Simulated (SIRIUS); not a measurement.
# TiSeS (P1) in SIRIUS: further runs, part 3 of 3

SIRIUS 7.10.0. Earlier steps stand in the parts before.

### Step 5. Single point, PBE

sirius.json reads:

```json
{
  "control": {
    "processing_unit": "cpu",
    "verbosity": 2,
    "num_bands_to_print": 20,
    "print_forces": true,
    "print_stress": true
  },
  "parameters": {
    "electronic_structure_method": "pseudopotential",
    "xc_functionals": ["XC_GGA_X_PBE", "XC_GGA_C_PBE"],
    "gk_cutoff": 7.8,
    "pw_cutoff": 22.1,
    "ngridk": [4, 4, 2],
    "shiftk": [0, 0, 0],
    "smearing": "fermi_dirac",
    "smearing_width": 0.0018374661,
    "num_bands": 20,
    "num_mag_dims": 0,
    "num_dft_iter": 100,
    "energy_tol": 1e-08,
    "density_tol": 1e-06
  },
  "iterative_solver": {
    "type": "davidson",
    "min_tolerance": 1e-09,
    "tolerance_scale": [0.1, 0.25]
  },
  "mixer": {
    "type": "anderson",
    "beta": 0.7,
    "max_history": 8
  },
  "settings": {
    "tol_ne": 1e-10
  },
  "unit_cell": {
    "lattice_vectors": [
      [0.999970815116, -0.007578343712, 0.000968308782],
      [-0.506548444632, 0.863299785732, 0.002884874192],
      [0.00171603252, 0.006894232431, 1.731208485418]
    ],
    "lattice_vectors_scale": 6.6599800482,
    "atom_coordinate_units": "lattice",
    "atom_types": ["Ti", "Se", "S"],
    "atom_files": {
      "Ti": "Ti.json",
      "S": "S.json",
      "Se": "Se.json"
    },
    "atoms": {
      "Ti": [
        [0.33414643, 0.66638873, 0.98710478]
      ],
      "Se": [
        [0.66634862, 0.33230617, 0.24375724]
      ],
      "S": [
        [0.99950495, 0.0013051, 0.76913896]
      ]
    }
  }
}
```

Potentials or basis: SSSP 1.3.0 PBE efficiency.

Launch:

```
upf_to_json ti_pbe_v1.4.uspp.F.UPF
upf_to_json s_pbe_v1.4.uspp.F.UPF
upf_to_json Se_pbe_v1.uspp.F.UPF
OMP_NUM_THREADS=1 sirius.scf --input=sirius.json --output=out.json --task=0
```

The log of the run:

```text
[info] SIRIUS version : 7.10.0
[info] number of MPI ranks           : 1
[info] MPI grid                      : 1 1
[info] maximum number of OMP threads : 1
[fft] FFT context for density and potential
[fft] =====================================
[fft]   comm size                             : 1
[fft]   plane wave cutoff                     : 22.1
[fft]   grid size                             : 50 50 90   total : 225000
[fft]   grid limits                           : -24 25   -24 25   -44 45
[fft]   number of G-vectors within the cutoff : 40076
[fft]   local number of G-vectors             : 40076
[fft]   number of G-shells                    : 40076
[fft] FFT context for coarse grid
[fft] =====================================
[fft]   comm size                             : 1
[fft]   plane wave cutoff                     : 15.6
[fft]   grid size                             : 36 36 60   total : 77760
[fft]   grid limits                           : -17 18   -17 18   -29 30
[fft]   number of G-vectors within the cutoff : 14109
[fft]   local number of G-vectors             : 14109
[fft]   number of G-shells                    : 14109
[unit cell] lattice vectors
[unit cell]   a1 :       6.6597856775     -0.0504716179      0.0064489172
[unit cell]   a2 :      -3.3736025347      5.7495593486      0.0192132046
[unit cell]   a3 :       0.0114287423      0.0459154504     11.5298139722
[unit cell] reciprocal lattice vectors
[unit cell]   b1 :       0.9476687932      0.5560632117     -0.0031537851
[unit cell]   b2 :       0.0083233077      1.0977100338     -0.0043796869
[unit cell]   b3 :      -0.0005439251     -0.0021402369      0.5449602057
[unit cell] unit cell volume :       439.51567740 [a.u.^3]
[unit cell] 1/sqrt(omega)    :         0.04769939
[unit cell] MT volume        :         0.00000000 ( 0.00%)
[unit cell] IT volume        :       439.51567740 (100.00%)
[unit cell] number of atom types : 3
[unit cell] type id : 0 symbol : Ti mt_radius : 203.514378 num_atoms : 1
[unit cell] type id : 1 symbol : Se mt_radius : 204.608162 num_atoms : 1
[unit cell] type id : 2 symbol :  S mt_radius : 205.904198 num_atoms : 1
[unit cell] total number of atoms : 3
[unit cell] number of symmetry classes : 3
[unit cell] number of PAW atoms : 0
[unit cell] atom id  type id  class id             position                      vector_field
[unit cell] ------------------------------------------------------------------------------------------
[unit cell]      0        0        0      0.33415   0.66639   0.98710      0.00000   0.00000   0.00000
[unit cell]      1        1        1      0.66635   0.33231   0.24376      0.00000   0.00000   0.00000
[unit cell]      2        2        2      0.99950   0.00131   0.76914      0.00000   0.00000   0.00000
[unit cell] atom id         position (Cartesian, a.u.)
[unit cell] ---------------------------------------------
[unit cell]      0      -0.011506    3.859900   11.396093
[unit cell]      1       3.319456    1.888175    2.821158
[unit cell]      2       6.660876   -0.007628    8.874500
[unit cell] class id : 0 atom id : 0
[unit cell] class id : 1 atom id : 1
[unit cell] class id : 2 atom id : 2
[unit cell] minimum bond length:     4.548175
[unit cell] total number of pseudo wave-functions: 18
[sym] space group number   : 1
[sym] international symbol : P1
[sym] Hall symbol          : P 1
[... 372 lines left out ...]
[find] Charges and magnetic moments
[find] --------------------------------------------------------------------------------
[find] total charge          : 24.000000
[find] Energy
[find] --------------------------------------------------------------------------------
[find] valence_eval_sum               :      -8.53726224
[find] <rho|V^{XC}>                   :     -15.98298954
[find] <rho|E^{XC}>                   :     -28.08747986
[find] <mag|B^{XC}>                   :       0.00000000
[find] <rho|V^{H}>                    :      52.06257355
[find] one-electron contribution      :     -44.61684624 (Ha),     -89.23369248 (Ry)
[find] hartree contribution           :      26.03128677
[find] xc contribution                :     -28.08747986
[find] ewald contribution             :     -46.93170506
[find] PAW contribution               :       0.00000000
[find] smearing (-TS)                 :      -0.00051443
[find] SCF correction                 :      -0.00000086
[find] Total energy                   :     -93.60474525 (Ha),    -187.20949050 (Ry)
[find] Free energy (E-TS)             :     -93.60525968 (Ha),    -187.21051937 (Ry)
[find] band gap (eV)                  :       0.00000000
[find] Efermi                         :       0.26406454
[find] iteration : 15, RMS : 4.201967376211e-08, energy difference : -5.212513087827e-09
[find] Hartree energy of density residual : 4.563201781889e-13
[find] bands are converged : true
[find] iterative solver converged : true
[find] converged after 16 SCF iterations!
[find] Charges and magnetic moments
[find] --------------------------------------------------------------------------------
[find] total charge          : 24.000000
[find] Energy
[find] --------------------------------------------------------------------------------
[find] valence_eval_sum               :      -8.53726224
[find] <rho|V^{XC}>                   :     -15.98298954
[find] <rho|E^{XC}>                   :     -28.08747986
[find] <mag|B^{XC}>                   :       0.00000000
[find] <rho|V^{H}>                    :      52.06257355
[find] one-electron contribution      :     -44.61684624 (Ha),     -89.23369248 (Ry)
[find] hartree contribution           :      26.03128677
[find] xc contribution                :     -28.08747986
[find] ewald contribution             :     -46.93170506
[find] PAW contribution               :       0.00000000
[find] smearing (-TS)                 :      -0.00051443
[find] SCF correction                 :      -0.00000086
[find] Total energy                   :     -93.60474525 (Ha),    -187.20949050 (Ry)
[find] Free energy (E-TS)             :     -93.60525968 (Ha),    -187.21051937 (Ry)
[find] band gap (eV)                  :       0.00000000
[find] Efermi                         :       0.26406454
[ground_state] === stress tensor components [kbar] ===
[ground_state] === stress_kin ===
[ground_state] -8660.555928   -3.796193    6.516753
[ground_state]    -3.796193-8659.333239    1.060800
[ground_state]     6.516753    1.060800-8790.512146
[ground_state] === stress_har ===
[ground_state] -10549.374078  -56.926057   63.928657
[ground_state]   -56.926057-10541.086031  -71.206753
[ground_state]    63.928657  -71.206753 3665.215975
[ground_state] === stress_ewald ===
[ground_state]  4530.683753 -115.532490  167.751394
[ground_state]  -115.532490 4566.803997 -101.780237
[ground_state]   167.751394 -101.78023722318.416711
[ground_state] === stress_vloc ===
[ground_state] 17085.707947  168.651394 -235.867023
[ground_state]   168.65139417032.218193  173.951283
[ground_state]  -235.867023  173.951283-14815.766192
[ground_state] === stress_xc ===
[ground_state] -7849.604681   -0.273275    0.660592
[ground_state]    -0.273275-7849.308597   -0.105057
[ground_state]     0.660592   -0.105057-7846.592655
[ground_state] === stress_core ===
[ground_state] 10935.879861   -0.236307   -0.463154
[ground_state]    -0.23630710935.111016    0.031335
[ground_state]    -0.463154    0.03133510939.502103
[ground_state] === stress_nonloc ===
[ground_state] -3852.808172    2.818954    2.638544
[ground_state]     2.819027-3846.052344    0.163143
[ground_state]     2.638357    0.162932-3867.307749
[ground_state] === stress_us ===
[ground_state] -1630.337840   -1.458235    1.151103
[ground_state]    -1.458308-1631.556432   -0.547121
[ground_state]     1.151291   -0.546907-1632.725349
[ground_state] === stress_us_nl ===
[ground_state] -5483.146012    1.360719    3.789647
[ground_state]     1.360719-5477.608776   -0.383978
[ground_state]     3.789648   -0.383975-5500.033098
[ground_state] === stress_total ===
[ground_state]     9.590863   -6.752208    6.316867
[ground_state]    -6.752208    6.796564    1.567394
[ground_state]     6.316868    1.567397  -29.769301
[ground_state] ==== total Forces in Ha/bohr =====
[ground_state] atom:    0, force:       0.0001507     -0.0003084     -0.0070008
[ground_state] atom:    1, force:      -0.0017097     -0.0002504      0.0094833
[ground_state] atom:    2, force:       0.0015588      0.0005597     -0.0024837
[ground_state] ==== ultrasoft contribution from Qij =====
[ground_state] atom:    0, force:       0.0013690     -0.0004074      0.0169999
[ground_state] atom:    1, force:      -0.0001740      0.0001546      0.0329345
[ground_state] atom:    2, force:       0.0000571     -0.0001278     -0.0224569
[ground_state] ==== non-local contribution from Beta-projector =====
[ground_state] atom:    0, force:      -0.0016776      0.0004708     -0.0000284
[ground_state] atom:    1, force:      -0.0003086     -0.0009617     -0.1407667
[ground_state] atom:    2, force:       0.0028488      0.0006624      0.0748323
[ground_state] ==== contribution from local potential =====
[ground_state] atom:    0, force:       0.0315988     -0.0081709     -0.2961929
[ground_state] atom:    1, force:       0.0382529      0.0138216     -4.7504643
[ground_state] atom:    2, force:      -0.0717460     -0.0055687      5.0787875
[ground_state] ==== contribution from core density =====
[ground_state] atom:    0, force:      -0.0001468      0.0000515     -0.0017404
[ground_state] atom:    1, force:       0.0001172      0.0001038      0.0106373
[ground_state] atom:    2, force:      -0.0001911     -0.0000273     -0.0025435
[ground_state] ==== Ewald forces from ions =====
[ground_state] atom:    0, force:      -0.0309928      0.0077474      0.2739607
[ground_state] atom:    1, force:      -0.0395973     -0.0133686      4.8571425
[ground_state] atom:    2, force:       0.0705900      0.0056212     -5.1311032
[~DFT_ground_state] local op. applied: 17625
[~DFT_ground_state] evp. work count: 3913.25
[~DFT_ground_state] number of iterative solver steps: 1449
```

Wall time 71 s (1 thread of Arm Neoverse V1, shared host); peak memory 1 GiB.

What came out:

| Item | Value |
| --- | --- |
| Free energy | -2547.1289 eV |
| Pressure | 0.4 GPa |
| Largest force | 0.496 eV/Å |
| Band gap on the k mesh | none (metal or under the smearing width) |

Forces in eV/Å, atoms in the order of the input:
```
Ti   0.008 -0.016 -0.360
Se  -0.088 -0.013  0.488
S    0.080  0.029 -0.128
```

Caveat: the k mesh is coarse (spacing up to 0.52 Å⁻¹), so the values aren't converged.

### Step 6. The runs side by side

```csv
potentials or basis,cutoff (eV),radial cutoff for the potentials' integrals,gap on the mesh (eV),pressure (GPa),largest force (eV/Å)
PseudoDojo 0.4.1 PBE standard (scalar relativistic),1177,6.5 bohr,none,0.5,0.49
PseudoDojo 0.5 PBE stringent (scalar relativistic),1416,6.5 bohr,none,0.6,0.49
GBRV 1.5 PBE (ultrasoft),557,-,none,0.5,0.50
SSSP 1.3.0 PBE efficiency,828,-,none,0.4,0.50
```

Alike in all rows: task single point; level PBE; no spin polarisation; cell as given; k mesh 4 × 4 × 2; smearing fermi-dirac 0.05 eV; the mesh is coarse, so values aren't converged.

Caveats: all runs use coarse meshes.

Total energies depend on the potentials used, so only differences within one code and one set of settings carry meaning.
